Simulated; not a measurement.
A plane-wave DFT run (scalar-relativistic PAW potentials unless the input names others): input and command.

```yaml
crystal:
  lattice:
    - [2.4915950707, 0.0, 0.0]
    - [-1.0e-10, 4.3155692543, 0.0]
    - [0.0, 0.0, 8.093317643]
  atoms:
    - { symbol: Co, position: [0.0, 0.0, 0.0], spin: 1.86 }
    - { symbol: Co, position: [0.5, 0.5, 0.0], spin: 1.86 }
    - { symbol: Co, position: [0.0, 0.3333333333, 0.25], spin: 1.88 }
    - { symbol: Co, position: [0.5, 0.8333333333, 0.25], spin: 1.88 }
    - { symbol: Co, position: [0.0, 0.0, 0.5], spin: 1.86 }
    - { symbol: Co, position: [0.5, 0.5, 0.5], spin: 1.86 }
    - { symbol: Co, position: [0.5, 0.1666666667, 0.75], spin: 1.88 }
    - { symbol: Co, position: [1.0, 0.6666666667, 0.75], spin: 1.88 }
basis:
  ecutwfc: 420
kpoints:
  mp_grid: { grid: [1, 1, 1] }
hamiltonian:
  xc: pbe
scf:
  occupations: { method: gaussian, width: 0.15 }
  max_iter: 50
output:
  forces: true
  eigenvalues: true
  stress: true
magnetization:
  spin_polarized: true
```

```bash
dft run input.yaml --threads 2 --pin off --max-ram 5120MiB --backend cpu --events-out ev --progress --plain --runs-dir out
```

Abridged log:
```
Basis set: ecut = 420 eV, 1685 PW (Γ), exchange–correlation on 36×60×120 points (8 copies of the dense FFT grid, shifted against one another)
Bands: 91, of which v1, the nominal top of the filled ones, is band 68 counted from 1 (67 counted from 0)
Symmetry: 16 space group operations
k-points: 1
SCF iter   1: F=—  HF=-41015.523657 eV  |F-HF|=—  |Δ(HF+E_count)|=         —  Δρ=1.83e-1 (↑6.35e-2 ↓1.83e-1) dr2=9.28e0  dr2_m=1.12e1  M=19.443 μB ∫|m|=19.543 μB  β_m=0.30  ethr=3.10e-3  ⟨swp⟩=5.0  Hψ=540  notcnv=0  defer=8
Mixer restart at iter 1: flushing history
spin=Collinear: Kerker preconditioning applied to the charge; magnetization (m = ρ↑ − ρ↓) channel mixes plain (no charge-response kernel on spin).
SCF iter   2: F=—  HF=-41012.070679 eV  |F-HF|=—  |Δ(HF+E_count)|=    3.45e0  Δρ=9.04e-2 (↑6.29e-2 ↓9.04e-2) dr2=1.31e0  dr2_m=4.19e0  M=18.181 μB ∫|m|=18.414 μB  β_m=0.46  ethr=3.10e-3  ⟨swp⟩=2.5  Hψ=281  notcnv=0  defer=19
SCF iter   3: F=—  HF=-41015.543923 eV  |F-HF|=—  |Δ(HF+E_count)|=    3.47e0  Δρ=3.05e-2 (↑2.43e-2 ↓3.05e-2) dr2=2.39e-1  dr2_m=4.60e-1  M=18.000 μB ∫|m|=18.318 μB  β_m=0.56  ethr=9.64e-4  ⟨swp⟩=2.5  Hψ=276  notcnv=0  defer=19
SCF iter   4: F=—  HF=-41016.855911 eV  |F-HF|=—  |Δ(HF+E_count)|=    1.31e0  Δρ=9.73e-3 (↑9.73e-3 ↓9.50e-3) dr2=1.80e-1  dr2_m=6.45e-3  M=17.902 μB ∫|m|=18.248 μB  β_m=0.73  ethr=1.76e-4  ⟨swp⟩=2.0  Hψ=309  notcnv=0  defer=19
SCF iter   5: F=—  HF=-41016.910762 eV  |F-HF|=—  |Δ(HF+E_count)|=   5.49e-2  Δρ=4.25e-3 (↑2.08e-3 ↓4.25e-3) dr2=1.78e-2  dr2_m=4.07e-3  M=17.896 μB ∫|m|=18.227 μB  β_m=0.74  ethr=1.32e-4  ⟨swp⟩=2.0  Hψ=269  notcnv=0  defer=19
SCF iter   6: F=—  HF=-41016.909003 eV  |F-HF|=—  |Δ(HF+E_count)|=   1.76e-3  Δρ=1.69e-3 (↑1.19e-3 ↓1.69e-3) dr2=3.21e-3  dr2_m=3.88e-4  M=17.919 μB ∫|m|=18.252 μB  β_m=0.87  ethr=1.31e-5  ⟨swp⟩=2.0  Hψ=226  notcnv=0  defer=19
SCF iter   7: F=—  HF=-41016.910621 eV  |F-HF|=—  |Δ(HF+E_count)|=   1.62e-3  Δρ=1.45e-3 (↑1.16e-3 ↓1.45e-3) dr2=2.73e-3  dr2_m=8.18e-5  M=17.919 μB ∫|m|=18.258 μB  β_m=0.72  ethr=2.36e-6  ⟨swp⟩=2.0  Hψ=330  notcnv=0  defer=19
SCF iter   8: F=—  HF=-41016.909976 eV  |F-HF|=—  |Δ(HF+E_count)|=   6.45e-4  Δρ=3.78e-4 (↑2.46e-4 ↓3.78e-4) dr2=2.92e-4  dr2_m=1.51e-5  M=17.923 μB ∫|m|=18.264 μB  β_m=0.75  ethr=2.01e-6  ⟨swp⟩=2.0  Hψ=259  notcnv=0  defer=19
SCF iter   9: F=—  HF=-41016.909966 eV  |F-HF|=—  |Δ(HF+E_count)|=   1.02e-5  Δρ=2.25e-4 (↑9.60e-5 ↓2.25e-4) dr2=3.23e-5  dr2_m=8.86e-6  M=17.921 μB ∫|m|=18.262 μB  β_m=0.87  ethr=2.15e-7  ⟨swp⟩=2.0  Hψ=224  notcnv=0  defer=19
SCF iter  10: F=—  HF=-41016.909980 eV  |F-HF|=—  |Δ(HF+E_count)|=   1.34e-5  Δρ=2.38e-4 (↑7.93e-5 ↓2.38e-4) dr2=5.68e-5  dr2_m=5.61e-6  M=17.921 μB ∫|m|=18.263 μB  β_m=0.87  ethr=2.37e-8  ⟨swp⟩=2.0  Hψ=240  notcnv=0  defer=19
SCF iter  11: F=—  HF=-41016.909979 eV  |F-HF|=—  |Δ(HF+E_count)|=   4.54e-7  Δρ=7.87e-5 (↑4.07e-5 ↓7.87e-5) dr2=7.55e-6  dr2_m=4.10e-7  M=17.921 μB ∫|m|=18.262 μB  β_m=0.74  ethr=2.37e-8  ⟨swp⟩=2.0  Hψ=237  notcnv=0  defer=19
SCF iter  12: F=—  HF=-41016.909978 eV  |F-HF|=—  |Δ(HF+E_count)|=   1.29e-6  Δρ=1.19e-5 (↑6.32e-6 ↓1.19e-5) dr2=9.18e-8  dr2_m=2.41e-8  M=17.921 μB ∫|m|=18.263 μB  β_m=0.87  ethr=5.55e-9  ⟨swp⟩=2.0  Hψ=239  notcnv=0  defer=19
SCF iter  13: F=—  HF=-41016.909978 eV  |F-HF|=—  |Δ(HF+E_count)|=   6.97e-8  Δρ=1.26e-5 (↑5.61e-6 ↓1.26e-5) dr2=1.73e-7  dr2_m=1.34e-8  M=17.921 μB ∫|m|=18.262 μB  β_m=0.93  ethr=6.75e-11  ⟨swp⟩=2.0  Hψ=308  notcnv=0  defer=19
SCF iter  14: F=-41016.909978 eV  HF=-41016.909978 eV  |F-HF|=1.31e-10  |Δ(HF+E_count)|=   1.99e-8  Δρ=5.78e-7 (↑4.24e-7 ↓5.78e-7) dr2=3.27e-10  dr2_m=9.34e-11  M=17.921 μB ∫|m|=18.262 μB  ethr=6.75e-11  ⟨swp⟩=8.5  Hψ=843  notcnv=0
SCF 1 converged in 14 iterations: F = -41016.909978 eV  dr2 = 3.27e-10
SCF converged after 14 iterations
Magnetization: 17.9213 μB (76.9607 up, 59.0393 down)
Absolute magnetization: 18.2609 μB (∫|ρ↑−ρ↓|, with the PAW one-centre terms)
Spin contamination: 0.0975 ħ² per cell (⟨S²⟩ above its minimum at these occupations)
Per-site moments (μB) at R_I (Å): [(2.16219982, 1.02406484), (2.16219982, 1.02406484), (2.27029140, 1.02406484), (2.27029140, 1.02406484), (2.16219982, 1.02406484), (2.16219982, 1.02406484), (2.27029140, 1.02406484), (2.27029140, 1.02406484)]
Free energy (F): -41016.909978 eV
Harris-Foulkes:  -41016.909978 eV  (|F-HF|=1.31e-10)
Internal energy: -41016.883814 eV  (E = F + TS)
E sigma→0 (E₀):  -41016.896896 eV
Entropy (-TS):   -0.026164 eV (-3.271 meV/atom)
Fermi energy:    18.736135 eV
--- Forces (eV/Å), atoms counted from 1 ---
  atom   1  Co     0.00000000     0.00000000     0.00000000
  atom   2  Co     0.00000000     0.00000000     0.00000000
  atom   3  Co     0.00000000     0.52076931     0.00000000
  atom   4  Co     0.00000000     0.52076931     0.00000000
  atom   5  Co     0.00000000     0.00000000     0.00000000
  atom   6  Co     0.00000000     0.00000000     0.00000000
  atom   7  Co     0.00000000    -0.52076931     0.00000000
  atom   8  Co     0.00000000    -0.52076931     0.00000000
--- Stress (GPa, compression-positive) ---
      -47.282110       0.000000       0.000000
        0.000000      13.717028       0.000000
        0.000000       0.000000      72.739376
  P = ⅓ Tr σ = 13.0581 GPa (130.581 kbar)
```

Q: What is wrong with this input?

A: The fault is one k-point for a small cell (kpoints.mp_grid.grid: [14, 8, 4] → [1, 1, 1], the first being the value of the sound run). Setting it back cures it. The run converged all the same, with an energy at zero smearing 965 meV/atom below the reference's, pressure 13.06 GPa, largest force 0.521 eV/Å, gap on the mesh 0.35 eV, so convergence alone doesn't show that an input is right. A reference run from the same start on usual settings converged with pressure 0.23 GPa, largest force 0.003 eV/Å, no gap on the mesh.

Time: 4.3 s on 2 threads of Intel(R) Xeon(R) Processor @ 2.50GHz (Skylake/Cascade Lake), on a shared host, peak memory 0.38 GiB.